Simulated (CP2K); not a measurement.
# P2W (Cmc2_1) in CP2K: band structure with PBEsol

Aim: the band structure of P2W with PBEsol.

Program: CP2K 2026.2. These are calculated values, not measurements. Logs are shortened: lines on timing, memory, paths and dates and some standing lists are left out, and cuts for length are marked.

## (1) The structure

Symmetry: Cmc2_1, No. 36, orthorhombic system. The conventional cell has a = 3.165 Å, b = 11.160 Å, c = 4.973 Å, α = 90.00°, β = 90.00°, γ = 90.00°. W (site symmetry m) has 7 P at 2.48 to 2.49 Å as nearest neighbours. P (site symmetry m) is surrounded by 1 P at 2.15 Å. Around P (site symmetry m) lie 1 P at 2.15 Å.

## (2) Band structure, PBEsol

Contents of p2w_bands.inp:

```
&GLOBAL
  PROJECT p2w_bands
  RUN_TYPE ENERGY_FORCE
  PRINT_LEVEL LOW
&END GLOBAL
&FORCE_EVAL
  METHOD QS
  STRESS_TENSOR ANALYTICAL
  &DFT
    BASIS_SET_FILE_NAME BASIS_MOLOPT_UZH
    POTENTIAL_FILE_NAME POTENTIAL_UZH
    &MGRID
      CUTOFF 450
      REL_CUTOFF 60
      NGRIDS 5
    &END MGRID
    &QS
      METHOD GPW
      EPS_DEFAULT 1.0E-9
    &END QS
    &KPOINTS
      SCHEME MONKHORST-PACK 9 9 6
      GAMMA_CENTERED T
      SYMMETRY T
      SYMMETRY_BACKEND SPGLIB
    &END KPOINTS
    &SCF
      SCF_GUESS ATOMIC
      EPS_SCF 1.0E-6
      MAX_SCF 100
      ADDED_MOS 24
      CHOLESKY OFF
      EPS_EIGVAL 1.0E-7
      &DIAGONALIZATION ON
        ALGORITHM STANDARD
      &END DIAGONALIZATION
      &MIXING ON
        METHOD BROYDEN_MIXING
        ALPHA 0.4
        BETA 1.5
        NBUFFER 8
      &END MIXING
      &SMEAR ON
        METHOD FERMI_DIRAC
        ELECTRONIC_TEMPERATURE [K] 116.045
      &END SMEAR
    &END SCF
    &XC
      &XC_FUNCTIONAL
        &GGA_X_PBE_SOL
        &END GGA_X_PBE_SOL
        &GGA_C_PBE_SOL
        &END GGA_C_PBE_SOL
      &END XC_FUNCTIONAL
    &END XC
    &PRINT
      &KPOINTS ON
      &END KPOINTS
      &MULLIKEN ON
      &END MULLIKEN
      &MO ON
        ENERGIES T
        OCCUPATION_NUMBERS T
        &EACH
          QS_SCF 0
        &END EACH
        ADD_LAST NUMERIC
      &END MO
      &BAND_STRUCTURE
        FILE_NAME bands.bs
        ADDED_MOS 4
        &KPOINT_SET
          UNITS B_VECTOR
          NPOINTS 8
          SPECIAL_POINT GAMMA 0.00000000 0.00000000 0.00000000
          SPECIAL_POINT X 0.27010663 0.27010663 0.00000000
          SPECIAL_POINT S 0.00000000 0.50000000 0.00000000
          SPECIAL_POINT R 0.00000000 0.50000000 0.50000000
          SPECIAL_POINT A 0.27010663 0.27010663 0.50000000
          SPECIAL_POINT Z 0.00000000 0.00000000 0.50000000
          SPECIAL_POINT GAMMA 0.00000000 0.00000000 0.00000000
          SPECIAL_POINT Y -0.50000000 0.50000000 0.00000000
          SPECIAL_POINT X1 -0.27010663 0.72989337 0.00000000
          SPECIAL_POINT A1 -0.27010663 0.72989337 0.50000000
          SPECIAL_POINT T -0.50000000 0.50000000 0.50000000
          SPECIAL_POINT Y -0.50000000 0.50000000 0.00000000
        &END KPOINT_SET
        &KPOINT_SET
          UNITS B_VECTOR
          NPOINTS 8
          SPECIAL_POINT Z 0.00000000 0.00000000 0.50000000
          SPECIAL_POINT T -0.50000000 0.50000000 0.50000000
        &END KPOINT_SET
      &END BAND_STRUCTURE
    &END PRINT
  &END DFT
  &SUBSYS
    &CELL
      A 5.7999991384 0.0000000000 0.0000000000
      B -4.9364996989 3.0448252377 0.0000000000
      C 0.0000000000 0.0000000000 4.9732000000
      PERIODIC XYZ
    &END CELL
    &COORD
      SCALED
      W   0.0931400000 0.9068600000 0.5000000000
      W   0.9068600000 0.0931400000 0.0000000000
      P   0.2980000000 0.7020000000 0.3003000000
      P   0.7020000000 0.2980000000 0.8003000000
      P   0.4299000000 0.5701000000 0.6167000000
      P   0.5701000000 0.4299000000 0.1167000000
    &END COORD
    &KIND W
      BASIS_SET TZVP-MOLOPT-PBE-GTH-q14
      POTENTIAL GTH-PBE-q14
    &END KIND
    &KIND P
      BASIS_SET TZVP-MOLOPT-PBE-GTH-q5
      POTENTIAL GTH-PBE-q5
    &END KIND
    &PRINT
      &ATOMIC_COORDINATES ON
      &END ATOMIC_COORDINATES
      &CELL ON
      &END CELL
      &SYMMETRY ON
      &END SYMMETRY
    &END PRINT
  &END SUBSYS
  &PRINT
    &FORCES ON
    &END FORCES
    &STRESS_TENSOR ON
    &END STRESS_TENSOR
  &END PRINT
&END FORCE_EVAL
```

Potentials or basis: POTENTIAL_UZH W GTH-PBE-q14, P GTH-PBE-q5; TZVP-MOLOPT-PBE-GTH basis.

Command:

```console
$ OMP_NUM_THREADS=1 mpirun -n 3 cp2k.psmp -i p2w_bands.inp -o p2w_bands.out
```

p2w_bands.out:

```text

 CP2K| version string:                                       CP2K version 2026.2
 CP2K| Input file name                                             p2w_bands.inp

 GLOBAL| Force Environment number                                              1
 GLOBAL| Basis set file name                                    BASIS_MOLOPT_UZH
 GLOBAL| Potential file name                                       POTENTIAL_UZH
 GLOBAL| MM Potential file name                                     MM_POTENTIAL
 GLOBAL| Coordinate file name                                      __STD_INPUT__
 GLOBAL| Method name                                                        CP2K
 GLOBAL| Project name                                                  p2w_bands
 GLOBAL| Run type                                                   ENERGY_FORCE
 GLOBAL| FFT library                                                       FFTW3
 GLOBAL| Diagonalization library                                       ScaLAPACK
 GLOBAL| Cholesky decomposition library                                ScaLAPACK
 GLOBAL| DGEMM library                                                      BLAS
 GLOBAL| Direct generalized diagonalization requested                          F
 GLOBAL| Matrix multiplication library                                 ScaLAPACK
 GLOBAL| Global print level                                                  LOW
 GLOBAL| Total number of message passing processes                             3
 GLOBAL| Number of threads for this process                                    1
 GLOBAL| CPU model name                                                  UNKNOWN

 CELL| Volume [angstrom^3]:                                            87.826631
 CELL| Vector a [angstrom]:       5.800     0.000     0.000   |a| =     5.799999
 CELL| Vector b [angstrom]:      -4.936     3.045     0.000   |b| =     5.799999
 CELL| Vector c [angstrom]:       0.000     0.000     4.973   |c| =     4.973200
 CELL| Angle (b,c), alpha [degree]:                                    90.000000
 CELL| Angle (a,c), beta  [degree]:                                    90.000000
 CELL| Angle (a,b), gamma [degree]:                                   148.333780
 CELL| Numerically orthorhombic:                                              NO
 CELL| Periodicity                                                           XYZ

 CELL_REF| Volume [angstrom^3]:                                        87.826631
 CELL_REF| Vector a [angstrom     5.800     0.000     0.000   |a| =     5.799999
 CELL_REF| Vector b [angstrom    -4.936     3.045     0.000   |b| =     5.799999
 CELL_REF| Vector c [angstrom     0.000     0.000     4.973   |c| =     4.973200
 CELL_REF| Angle (b,c), alpha [degree]:                                90.000000
 CELL_REF| Angle (a,c), beta  [degree]:                                90.000000
 CELL_REF| Angle (a,b), gamma [degree]:                               148.333780
 CELL_REF| Numerically orthorhombic:                                          NO
 CELL_REF| Periodicity                                                       XYZ

[... 9 lines left out ...]

  Total number of            - Atomic kinds:                                   2
                             - Atoms:                                          6
[... 155 lines left out ...]
 MO|      2              -2.264989             -61.633497               2.000000
 MO|      3              -0.968772             -26.361628               2.000000
 MO|      4              -0.968387             -26.351164               2.000000
 MO|      5              -0.966320             -26.294907               2.000000
 MO|      6              -0.965478             -26.272005               2.000000
[... 755 lines left out ...]
 MO|     47               1.009202              27.461788               0.000000
 MO|     48               1.030485              28.040915               0.000000
 MO| Sum:                                                              47.999991
 MO| E(Fermi):            0.443608 a.u.         12.071196 eV

 [... the levels of further k-points ...]

 !-----------------------------------------------------------------------------!
                     Mulliken Population Analysis

 #  Atom  Element  Kind  Atomic population                           Net charge
       1     W        1         14.078178                             -0.078178
       2     W        1         14.078156                             -0.078156
       3     P        2          4.914579                              0.085421
       4     P        2          4.914577                              0.085423
       5     P        2          5.007256                             -0.007256
       6     P        2          5.007254                             -0.007254
 # Total charge                             48.000000                 -0.000000

 !-----------------------------------------------------------------------------!

 KPOINTS| Band Structure Calculation
 KPOINTS| Number of k-point sets                                               2
 KPOINTS| Number of added MOs/bands                                            4
 KPOINTS| Number of k-points in set    1                                      89
 KPOINTS| In units of b-vector [2pi/Bohr]
 KPOINTS| Special point     1       GAMMA     0.000000     0.000000     0.000000
 KPOINTS| Special point     2           X     0.270107     0.270107     0.000000
 KPOINTS| Special point     3           S     0.000000     0.500000     0.000000
 KPOINTS| Special point     4           R     0.000000     0.500000     0.500000
 KPOINTS| Special point     5           A     0.270107     0.270107     0.500000
 KPOINTS| Special point     6           Z     0.000000     0.000000     0.500000
 KPOINTS| Special point     7       GAMMA     0.000000     0.000000     0.000000
 KPOINTS| Special point     8           Y    -0.500000     0.500000     0.000000
 KPOINTS| Special point     9          X1    -0.270107     0.729893     0.000000
 KPOINTS| Special point    10          A1    -0.270107     0.729893     0.500000
 KPOINTS| Special point    11           T    -0.500000     0.500000     0.500000
 KPOINTS| Special point    12           Y    -0.500000     0.500000     0.000000
 KPOINTS| Number of k-points in set    2                                       9
 KPOINTS| In units of b-vector [2pi/Bohr]
 KPOINTS| Special point     1           Z     0.000000     0.000000     0.500000
 KPOINTS| Special point     2           T    -0.500000     0.500000     0.500000

 ENERGY| Total FORCE_EVAL ( QS ) energy [hartree]           -162.559590786895882

 FORCES| Atomic forces [hartree/bohr]
 FORCES|   Atom     x               y               z               |f|
 FORCES|      1 -1.75351852E-04  4.97564128E-05  3.16272046E-05   1.84997980E-04
 FORCES|      2  1.75341327E-04 -4.97137936E-05  3.16064011E-05   1.84972990E-04
 FORCES|      3 -4.53870646E-03  1.28705562E-03 -3.74657938E-03   6.02438591E-03
 FORCES|      4  4.53870332E-03 -1.28708810E-03 -3.74655401E-03   6.02437471E-03
 FORCES|      5  2.45382573E-03 -6.96110843E-04  3.71467374E-03   4.50606614E-03
 FORCES|      6 -2.45381205E-03  6.96100700E-04  3.71471496E-03   4.50609109E-03
 FORCES| Sum     1.95276920E-11 -4.90175435E-12 -5.11088880E-07
 FORCES| Total atomic force                                       5.11088881E-07

 STRESS| Analytical stress tensor [bar]
 STRESS|                        x                   y                   z
 STRESS|      x       -5.49299701146E+03  -3.06840835413E+03   9.19943704895E-02
 STRESS|      y       -3.06840835413E+03  -1.54417220898E+04  -1.25628415498E-01
 STRESS|      z        9.19943704895E-02  -1.25628415498E-01  -1.03985144936E+04
 STRESS| 1/3 Trace                                            -1.04444111983E+04
 STRESS| Determinant                                          -7.84112499334E+11

 STRESS| Eigenvectors and eigenvalues of the analytical stress tensor [bar]
 STRESS|                        1                   2                   3
 STRESS| Eigenvalues  -1.63119649708E+04  -1.03985144946E+04  -4.62275412945E+03
 STRESS|      x           0.272852315002     -0.000024869979      0.962055930588
 STRESS|      y           0.962055930773     -0.000009778928     -0.272852315308
 STRESS|      z           0.000016193707      0.999999999643      0.000021258107
```

It took 56 s on 3 MPI ranks of Arm Neoverse V2, shared host.

What came out:

```
Free energy            : -4423.4714 eV
Pressure               : -1.0 GPa
Largest force          : 0.310 eV/Å
Band gap on the k mesh : none (metal or under the smearing width)
Mulliken charges       : W -0.08; P +0.09, -0.01 e
```

Forces on the atoms (eV/Å):
```
W   -0.009  0.003  0.002
W    0.009 -0.003  0.002
P   -0.233  0.066 -0.193
P    0.233 -0.066 -0.193
P    0.126 -0.036  0.191
P   -0.126  0.036  0.191
```

Levels at the corners of the path, in eV from the Fermi level:
```csv
point,band 20,band 21,band 22,band 23,band 24,band 25,band 26,band 27,band 28,band 29
Γ,-2.55,-2.17,-1.56,-1.23,-0.91,0.26,1.32,1.36,1.98,2.86
X,-3.31,-3.22,-2.38,-1.97,0.09,1.37,2.03,2.66,2.76,3.06
S,-3.68,-2.97,-2.80,-1.67,0.21,1.06,2.32,2.78,2.83,3.20
R,-3.69,-3.37,-3.37,-1.04,-1.04,1.27,1.27,2.68,2.68,3.47
A,-3.81,-3.24,-3.24,-1.23,-1.23,1.81,1.81,2.66,2.66,3.21
Z,-2.88,-1.18,-1.18,-0.20,-0.20,0.95,0.95,1.96,1.96,3.77
Γ,-2.55,-2.17,-1.56,-1.23,-0.91,0.26,1.32,1.36,1.98,2.86
Y,-2.51,-1.75,-1.44,-1.21,-0.80,-0.14,0.50,1.03,2.25,2.80
X1,-3.31,-3.22,-2.38,-1.97,0.09,1.37,2.03,2.66,2.76,3.06
A1,-3.81,-3.24,-3.24,-1.23,-1.23,1.81,1.81,2.66,2.66,3.21
T,-3.06,-1.79,-1.79,-1.14,-1.14,0.99,0.99,2.78,2.78,3.05
Y,-2.51,-1.75,-1.44,-1.21,-0.80,-0.14,0.50,1.03,2.25,2.80
Z,-2.88,-1.18,-1.18,-0.20,-0.20,0.95,0.95,1.96,1.96,3.77
T,-3.06,-1.79,-1.79,-1.14,-1.14,0.99,0.99,2.78,2.78,3.05
```

Caveat: Mulliken charges move with the basis; the potentials were made for another functional, which shifts forces and pressure; spin-orbit coupling is left out, which moves the levels of the heavy elements; the basis of atomic orbitals isn't converged, which shifts pressures, moduli and gaps.
